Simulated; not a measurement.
# TaN: energy less free atoms and pressure against volume scale

Periodic Kohn-Sham DFT of a crystal at fixed atoms, scaled to volume_scale times the given cell; pressure positive in compression, energy less spherical unpolarised free atoms, largest_vzz the field gradient of largest size among the nuclei. The results are calculated, by an electronic-structure code.

The cell before it is scaled or strained (space group P6_3/mmc, No. 194):
```
CELL_PARAMETERS angstrom
3.04800 0.00000 0.00000
-1.52400 2.63960 0.00000
0.00000 0.00000 4.91800
ATOMIC_POSITIONS crystal
Ta 0.00000 0.00000 0.00000
Ta 0.00000 0.00000 0.50000
N 0.33333 0.66667 0.25000
N 0.66667 0.33333 0.75000
```

Settings of every row: method all-electron LAPW; functional PBEsol; relativity scalar; k mesh 9x9x5; filling fermi-dirac; smearing width 0.01 eV; basis error target 0.5 meV/atom; nucleus gaussian.

Atom start moment: 0 on all atoms.

Limits: all rows lie far from zero pressure; no spin-orbit coupling on heavy atoms.

| row | volume scale | V (Å³/atom) | energy less free atoms (eV/atom) | pressure (GPa) |
| --- | --- | --- | --- | --- |
| 1 | 0.94 | 9.298 | -9.8199 | 83.511 |
| 2 | 0.96 | 9.496 | -9.9149 | 70.486 |
| 3 | 0.98 | 9.694 | -9.9945 | 58.685 |
| 4 | 0.99 | 9.793 | -10.029 | 53.198 |
| 5 | 1 | 9.892 | -10.0602 | 47.968 |
| 6 | 1.01 | 9.991 | -10.0883 | 42.978 |
| 7 | 1.02 | 10.09 | ? | ? |
| 8 | 1.04 | 10.288 | -10.155 | 29.353 |
| 9 | 1.06 | 10.485 | -10.1862 | 21.288 |

Question: what energy less free atoms and pressure should row 7 give?

Worked fit of energy less free atoms. Take u = (V_r/V)^(2/3) − 1 with V_r = 9.8425 Å³ an atom, which is twice the finite (Eulerian) strain; such expansions in the strain, on which the Birch-Murnaghan equation of state is built, carry the rest volume and the bulk modulus. The shown rows have u = 0.03867, 0.02418, 0.01019, 0.00337, -0.00334, -0.00993, -0.02908, -0.04128. Least squares give energy less free atoms = −10.04503 + 4.652 × u + 30.055 × u² + 5 × u³ eV/atom; a parabola predicts inner rows, each left out in turn, worse (root mean square 7.9e-05 against 3.1e-05 eV/atom). All shown rows lie on it to the printed digit. The withheld row has u = -0.01642, so the fit gives −10.04503 + 4.652 × (-0.01642) + 30.055 × (-0.01642)² + 5 × (-0.01642)³ = -10.1133 eV/atom.

The calculation gave -10.1134 eV/atom. The fit lies 0.0001 eV/atom (0.027 % of the column's range) above it, one unit of the last digit.

Worked fit of pressure. Take u = (V_r/V)^(2/3) − 1 with V_r = 9.8425 Å³ an atom, which is twice the finite (Eulerian) strain; such expansions in the strain, on which the Birch-Murnaghan equation of state is built, carry the rest volume and the bulk modulus. The shown rows have u = 0.03867, 0.02418, 0.01019, 0.00337, -0.00334, -0.00993, -0.02908, -0.04128. Least squares give pressure = 50.5501 + 779.711 × u + 1800.74 × u² + 2027 × u³ GPa; a parabola predicts inner rows, each left out in turn, worse (root mean square 0.031 against 0.0048 GPa). The rows lie off it by -0.001, 0.001, 0.001, 0.000, 0.002, -0.005, 0.004, -0.002 (root mean square 0.0025 GPa). The withheld row has u = -0.01642, so the fit gives 50.5501 + 779.711 × (-0.01642) + 1800.74 × (-0.01642)² + 2027 × (-0.01642)³ = 38.224 GPa.

The calculation gave 38.219 GPa. The fit lies 0.005 GPa (0.008 % of the column's range) above it; its largest miss of a shown row is 0.005 GPa.

Timing: 9 timed runs behind this (inputs of 4 atoms) took 42 to 85 s of wall time each (median 44 s), on one thread of Intel Xeon Platinum 8488C (Sapphire Rapids). Launch command: `dft run input.yaml --threads 1 --pin off --max-ram 6144MiB --backend cpu --events-out ev --progress --plain --runs-dir out`. The hosts were shared, so the times are rough. The program was a development build.
